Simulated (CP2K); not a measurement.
# AlNi3 (Pm-3m) in CP2K: equation of state, part 2 of 2

CP2K 2026.2. The steps go on from the part before.

## (4) Single point, PBEsol, collinear spin, ferromagnetic start, 11.15 Å³/atom (volume scaled by 1.02)

Input file alni3_eos.inp:

```
&GLOBAL
  PROJECT alni3_eos
  RUN_TYPE ENERGY_FORCE
  PRINT_LEVEL LOW
&END GLOBAL
&FORCE_EVAL
  METHOD QS
  STRESS_TENSOR ANALYTICAL
  &DFT
    BASIS_SET_FILE_NAME BASIS_MOLOPT_UCL
    BASIS_SET_FILE_NAME BASIS_MOLOPT_UZH
    POTENTIAL_FILE_NAME GTH_POTENTIALS
    UKS T
    MULTIPLICITY 4
    WFN_RESTART_FILE_NAME previous-RESTART.kp
    &MGRID
      CUTOFF 600
      REL_CUTOFF 60
      NGRIDS 4
    &END MGRID
    &QS
      METHOD GPW
      EPS_DEFAULT 1.0E-10
    &END QS
    &KPOINTS
      SCHEME MONKHORST-PACK 8 8 8
      GAMMA_CENTERED T
      SYMMETRY T
      SYMMETRY_BACKEND SPGLIB
    &END KPOINTS
    &SCF
      SCF_GUESS RESTART
      EPS_SCF 1.0E-6
      MAX_SCF 150
      ADDED_MOS 23 26
      CHOLESKY OFF
      EPS_EIGVAL 1.0E-7
      &DIAGONALIZATION ON
        ALGORITHM STANDARD
      &END DIAGONALIZATION
      &MIXING ON
        METHOD PULAY_MIXING
        ALPHA 0.4
        BETA 1.5
        NBUFFER 6
      &END MIXING
      &SMEAR ON
        METHOD FERMI_DIRAC
        ELECTRONIC_TEMPERATURE [K] 580.226
      &END SMEAR
    &END SCF
    &XC
      &XC_FUNCTIONAL
        &PBE
          PARAMETRIZATION PBESOL
        &END PBE
      &END XC_FUNCTIONAL
    &END XC
    &PRINT
      &KPOINTS ON
      &END KPOINTS
      &MULLIKEN ON
      &END MULLIKEN
      &MO ON
        ENERGIES T
        OCCUPATION_NUMBERS T
        &EACH
          QS_SCF 0
        &END EACH
        ADD_LAST NUMERIC
      &END MO
    &END PRINT
  &END DFT
  &SUBSYS
    &CELL
      A 3.5463868949 0.0000000000 0.0000000000
      B 0.0000000000 3.5463868949 0.0000000000
      C 0.0000000000 0.0000000000 3.5463868949
      PERIODIC XYZ
    &END CELL
    &COORD
      SCALED
      Ni  0.5000000000 0.5000000000 0.0000000000
      Ni  0.5000000000 0.0000000000 0.5000000000
      Ni  0.0000000000 0.5000000000 0.5000000000
      Al  0.0000000000 0.0000000000 0.0000000000
    &END COORD
    &KIND Ni
      BASIS_SET TZVP-MOLOPT-SR-GTH-q18
      POTENTIAL GTH-PBE-q18
      MAGNETIZATION 1.0
    &END KIND
    &KIND Al
      BASIS_SET TZVP-MOLOPT-PBE-GTH-q3
      POTENTIAL GTH-PBE-q3
      POTENTIAL_FILE_NAME POTENTIAL_UZH
    &END KIND
    &PRINT
      &ATOMIC_COORDINATES ON
      &END ATOMIC_COORDINATES
      &CELL ON
      &END CELL
    &END PRINT
  &END SUBSYS
  &PRINT
    &FORCES ON
    &END FORCES
    &STRESS_TENSOR ON
    &END STRESS_TENSOR
  &END PRINT
&END FORCE_EVAL
```

Potentials or basis: GTH_POTENTIALS Ni GTH-PBE-q18; POTENTIAL_UZH Al GTH-PBE-q3; TZVP-MOLOPT-SR-GTH, TZVP-MOLOPT-PBE-GTH basis.

Run with:

```sh
$ OMP_NUM_THREADS=1 mpirun -n 3 cp2k.psmp -i alni3_eos.inp -o alni3_eos.out
```

alni3_eos.out:

```text

 CP2K| version string:                                       CP2K version 2026.2
 CP2K| Input file name                                             alni3_eos.inp

 GLOBAL| Force Environment number                                              1
 GLOBAL| Basis set file name                                    BASIS_MOLOPT_UCL
 GLOBAL| Potential file name                                      GTH_POTENTIALS
 GLOBAL| MM Potential file name                                     MM_POTENTIAL
 GLOBAL| Coordinate file name                                      __STD_INPUT__
 GLOBAL| Method name                                                        CP2K
 GLOBAL| Project name                                                  alni3_eos
 GLOBAL| Run type                                                   ENERGY_FORCE
 GLOBAL| FFT library                                                       FFTW3
 GLOBAL| Diagonalization library                                       ScaLAPACK
 GLOBAL| Cholesky decomposition library                                ScaLAPACK
 GLOBAL| DGEMM library                                                      BLAS
 GLOBAL| Direct generalized diagonalization requested                          F
 GLOBAL| Matrix multiplication library                                 ScaLAPACK
[... 1039 lines left out ...]

 ENERGY| Total FORCE_EVAL ( QS ) energy [hartree]           -509.434446712708450

 FORCES| Atomic forces [hartree/bohr]
 FORCES|   Atom     x               y               z               |f|
 FORCES|      1 -5.61898767E-08 -5.90246017E-08  4.84337994E-08   9.47999935E-08
 FORCES|      2 -4.99305513E-08  5.57072714E-08 -4.19087879E-08   8.57479244E-08
 FORCES|      3  5.31476553E-08 -5.75864066E-08 -4.36020130E-08   8.96772157E-08
 FORCES|      4  3.26073803E-09  1.11250613E-08 -1.25387725E-08   1.70768913E-08
 FORCES| Sum    -4.97120347E-08 -4.97786756E-08 -4.96157739E-08
 FORCES| Total atomic force                                       8.60867468E-08

 STRESS| Analytical stress tensor [bar]
 STRESS|                        x                   y                   z
 STRESS|      x       -3.38165696383E+04  -1.41500760135E-02  -1.50324508550E-02
 STRESS|      y       -1.41500760135E-02  -3.38165639586E+04  -1.47895602075E-02
 STRESS|      z       -1.50324508550E-02  -1.47895602075E-02  -3.38165563001E+04
 STRESS| 1/3 Trace                                            -3.38165632990E+04
 STRESS| Determinant                                          -3.86712675488E+13

 STRESS| Eigenvectors and eigenvalues of the analytical stress tensor [bar]
 STRESS|                        1                   2                   3
 STRESS| Eigenvalues  -3.38165932092E+04  -3.38165526761E+04  -3.38165440117E+04
 STRESS|      x           0.657045893355     -0.711613684586     -0.248790389555
 STRESS|      y           0.568287898069      0.684404267110     -0.456770909832
 STRESS|      z           0.495317634385      0.158734882969      0.854086458150
```

What came out:

```
Free energy      : -13862.4163 eV
Pressure         : -3.4 GPa
Net moment       : 0.76 μB per cell
Absolute moment  : 0.95 μB per cell
Site moments     : Ni +0.26; Al -0.04 μB
Mulliken charges : Ni -0.26; Al +0.79 e
```

Caveat: Mulliken charges move with the basis; the potentials were made for another functional, which shifts forces and pressure; the basis of atomic orbitals isn't converged, which shifts pressures, moduli and gaps.

## (5) Single point, PBEsol, collinear spin, ferromagnetic start, 10.49 Å³/atom (volume scaled by 0.96)

Changes to alni3_eos.inp since step 4:

```diff
@@ -75,5 +75,5 @@
     &CELL
-      A 3.5463868949 0.0000000000 0.0000000000
-      B 0.0000000000 3.5463868949 0.0000000000
-      C 0.0000000000 0.0000000000 3.5463868949
+      A 3.4754400422 0.0000000000 0.0000000000
+      B 0.0000000000 3.4754400422 0.0000000000
+      C 0.0000000000 0.0000000000 3.4754400422
       PERIODIC XYZ
```

Run with:

```sh
$ OMP_NUM_THREADS=1 mpirun -n 3 cp2k.psmp -i alni3_eos.inp -o alni3_eos.out
```

The run converged. Its results:

| Quantity | Value |
| --- | --- |
| Free energy | -13862.3716 eV |
| Pressure | 9.5 GPa |
| Net moment | 0.71 μB per cell |
| Absolute moment | 0.88 μB per cell |
| Site moments | Ni +0.25; Al -0.03 μB |
| Mulliken charges | Ni -0.29; Al +0.88 e |

Caveat: Mulliken charges move with the basis; the potentials were made for another functional, which shifts forces and pressure; the basis of atomic orbitals isn't converged, which shifts pressures, moduli and gaps.

## (6) Single point, PBEsol, collinear spin, ferromagnetic start, 11.37 Å³/atom (volume scaled by 1.04)

Changes to alni3_eos.inp since step 5:

```diff
@@ -75,5 +75,5 @@
     &CELL
-      A 3.4754400422 0.0000000000 0.0000000000
-      B 0.0000000000 3.4754400422 0.0000000000
-      C 0.0000000000 0.0000000000 3.4754400422
+      A 3.5694160265 0.0000000000 0.0000000000
+      B 0.0000000000 3.5694160265 0.0000000000
+      C 0.0000000000 0.0000000000 3.5694160265
       PERIODIC XYZ
```

Potentials or basis: GTH_POTENTIALS Ni GTH-PBE-q18; POTENTIAL_UZH Al GTH-PBE-q3; TZVP-MOLOPT-SR-GTH, TZVP-MOLOPT-PBE-GTH basis.

Run with:

```sh
$ OMP_NUM_THREADS=1 mpirun -n 3 cp2k.psmp -i alni3_eos.inp -o alni3_eos.out
```

It converged, with:

```yaml
Free_energy: -13862.3883 eV
Pressure: -6.8 GPa
Net_moment: 0.77 μB per cell
Absolute_moment: 0.96 μB per cell
Site_moments: Ni +0.27; Al -0.04 μB
Mulliken_charges: Ni -0.26; Al +0.77 e
```

Caveat: Mulliken charges move with the basis; the potentials were made for another functional, which shifts forces and pressure; the basis of atomic orbitals isn't converged, which shifts pressures, moduli and gaps.

## (7) Single point, PBEsol, collinear spin, ferromagnetic start, 10.28 Å³/atom (volume scaled by 0.94)

Changes to alni3_eos.inp since step 6:

```diff
@@ -75,5 +75,5 @@
     &CELL
-      A 3.5694160265 0.0000000000 0.0000000000
-      B 0.0000000000 3.5694160265 0.0000000000
-      C 0.0000000000 0.0000000000 3.5694160265
+      A 3.4511354705 0.0000000000 0.0000000000
+      B 0.0000000000 3.4511354705 0.0000000000
+      C 0.0000000000 0.0000000000 3.4511354705
       PERIODIC XYZ
```

Run with:

```sh
$ OMP_NUM_THREADS=1 mpirun -n 3 cp2k.psmp -i alni3_eos.inp -o alni3_eos.out
```

It converged, with:

```
Free energy      : -13862.3052 eV
Pressure         : 14.9 GPa
Net moment       : 0.69 μB per cell
Absolute moment  : 0.85 μB per cell
Site moments     : Ni +0.24; Al -0.03 μB
Mulliken charges : Ni -0.30; Al +0.91 e
```

Caveat: Mulliken charges move with the basis; the potentials were made for another functional, which shifts forces and pressure; the basis of atomic orbitals isn't converged, which shifts pressures, moduli and gaps.

## (8) Single point, PBEsol, collinear spin, ferromagnetic start, 11.59 Å³/atom (volume scaled by 1.06)

Changes to alni3_eos.inp since step 7:

```diff
@@ -75,5 +75,5 @@
     &CELL
-      A 3.4511354705 0.0000000000 0.0000000000
-      B 0.0000000000 3.4511354705 0.0000000000
-      C 0.0000000000 0.0000000000 3.4511354705
+      A 3.5921517734 0.0000000000 0.0000000000
+      B 0.0000000000 3.5921517734 0.0000000000
+      C 0.0000000000 0.0000000000 3.5921517734
       PERIODIC XYZ
```

Run with:

```sh
$ OMP_NUM_THREADS=1 mpirun -n 3 cp2k.psmp -i alni3_eos.inp -o alni3_eos.out
```

The run converged. Its results:

| Property | Result |
| --- | --- |
| Free energy | -13862.3425 eV |
| Pressure | -9.9 GPa |
| Net moment | 0.77 μB per cell |
| Absolute moment | 0.98 μB per cell |
| Site moments | Ni +0.27; Al -0.04 μB |
| Mulliken charges | Ni -0.25; Al +0.74 e |

Caveat: Mulliken charges move with the basis; the potentials were made for another functional, which shifts forces and pressure; the basis of atomic orbitals isn't converged, which shifts pressures, moduli and gaps.

## (9) Equation of state, PBEsol, collinear spin, ferromagnetic start

Potentials or basis: GTH_POTENTIALS Ni GTH-PBE-q18; POTENTIAL_UZH Al GTH-PBE-q3; TZVP-MOLOPT-SR-GTH, TZVP-MOLOPT-PBE-GTH basis.

No new run: the results of the series are fitted here.

What came out:

- Equilibrium volume: 10.96 Å³/atom
- Bulk modulus: 201 GPa
- Pressure derivative of the bulk modulus: 4.6

Energy against volume, from the lowest point:
```tsv
volume (Å³/atom)	energy (meV/atom)
10.276	29.81
10.495	13.20
10.713	3.50
10.932	0.00
11.151	2.04
11.369	9.04
11.588	20.48
```

Caveat: the potentials were made for another functional, which shifts forces and pressure; the basis of atomic orbitals isn't converged, which shifts pressures, moduli and gaps.
